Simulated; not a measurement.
Here is a calculation.

input.yaml

```yaml
crystal:
  lattice:
    - [5.3031, 0.0, 0.0]
    - [0.0, 5.3031, 0.0]
    - [0.0, 0.0, 3.9348]
  atoms:
    - { symbol: W, position: [0.0, 0.5, 0.0664] }
    - { symbol: W, position: [0.5, 0.0, 0.9336] }
    - { symbol: O, position: [0.0, 0.5, 0.506] }
    - { symbol: O, position: [0.5, 0.0, 0.494] }
    - { symbol: O, position: [0.25, 0.25, 0.0] }
    - { symbol: O, position: [0.75, 0.25, 0.0] }
    - { symbol: O, position: [0.75, 0.75, 0.0] }
    - { symbol: O, position: [0.25, 0.75, 0.0] }
hamiltonian:
  xc: rpbe
  pseudopotentials: { kind: paw }
  dispersion: d3bj
kpoints:
  mp_grid: { grid: [5, 5, 7] }
scf:
  occupations: { method: fermi_dirac, width: 0.05 }
output:
  forces: true
  stress: true
  eigenvalues: true
  write_density: true
  write_potential: true
  elf: true
  volumetric_format: npy
relax:
  f_tol: 0.01
  max_steps: 40
  cell: { stress_tol: 0.05 }
```

Potentials or basis: built-in PAW.

The run is started by

```sh
$ dft run input.yaml --threads 4 --pin off --max-ram 11264MiB --backend cpu --events-out ev --progress --plain --runs-dir out
```

Task: What does it give for the space group after relaxing (to 0.05 Å)?

Result: P4/nmm (No. 129).

Task: Predict the relaxed volume.

Result: 14.10 Å³/atom.

Step by step:
| step | energy change (eV) | largest force (eV/Å) | volume (Å³) |
| --- | --- | --- | --- |
| 1 | 0.0000 | 0.6770 | 110.66 |
| 2 | -0.7759 | 0.0526 | 115.04 |
| 3 | -0.7875 | 2.4929 | 112.95 |
| 4 | -0.8056 | 0.1689 | 114.12 |
| 5 | -0.8152 | 0.1356 | 113.79 |
| 6 | -0.8216 | 0.1473 | 113.51 |
| 7 | -0.8311 | 0.0309 | 112.73 |
| 8 | -0.8310 | 0.0268 | 112.78 |
| 9 | -0.8310 | 0.0181 | 112.78 |
| 10 | -0.8310 | 0.0013 | 112.78 |
| 11 | -0.8412 | 0.0018 | 112.78 |
| 12 | -0.8411 | 0.0178 | 112.79 |
| 13 | -0.8412 | 0.0014 | 112.79 |
| 14 | -0.8412 | 0.0013 | 112.79 |

Caveat: odd divisions of the mesh miss points on the zone boundary, where band edges often lie, so the gap on the mesh can be too wide; the plane-wave basis is chosen anew once the cell has moved, so the energies of steps on either side of that aren't comparable; the pressure holds a Pulay correction of +0.6 GPa for the finite cutoff; spin-orbit coupling is left out, which moves the levels of the heavy elements; the PAW data sets come from PBE, with cores solved anew for the run's functional, which leaves a small shift of forces and pressure. Zero-point motion and thermal expansion aren't in these numbers.

Cost: the RPBE+D3(BJ) cell relaxation behind this (8 atoms in its input) took 26 s of wall time on 4 threads of Arm Neoverse V2, with a peak memory of 0.47 GiB. The host was shared, so the time is rough. The program was a development build.
